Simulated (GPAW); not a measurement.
The system is SiRu.

```
Ru Si
1.0
     2.91612    0.00000    0.00000
     0.00000    2.91612    0.00000
     0.00000    0.00000    2.91612
Ru Si
1 1
Direct
  0.00000 0.00000 0.00000
  0.50000 0.50000 0.50000
```

The cell comes from a database or a generator and needn't be the stable form of this composition.

Base run:

| Property | Result |
| --- | --- |
| Program | GPAW 26.7.0 |
| Functional | LDA |
| Potentials or basis | the program's PAW data sets (release 1.2.1) made for this functional |
| Cutoff | 600 eV |
| Basis | pw |
| k mesh | 9 × 9 × 9 |
| Occupations | fermi-dirac, width 0.05 eV |
| Spin | no spin polarisation |

Its results: pressure -5.3 GPa.

The run is repeated on the same cell with these changes: functional from LDA to PBEsol; potentials or basis from the program's PAW data sets (release 1.2.1) made for this functional to PAW data sets generated in the run's folder for this functional. What comes out?

Pressure -0.2 GPa.

Wall times with 2 atoms in the input: LDA band structure, 57 s; PBEsol band structure, 67 s. They ran on one thread of Intel Xeon at 2.5 GHz (Skylake/Cascade Lake). Each time covers all that its run computed. The hosts were shared with other jobs, which can slow a run.
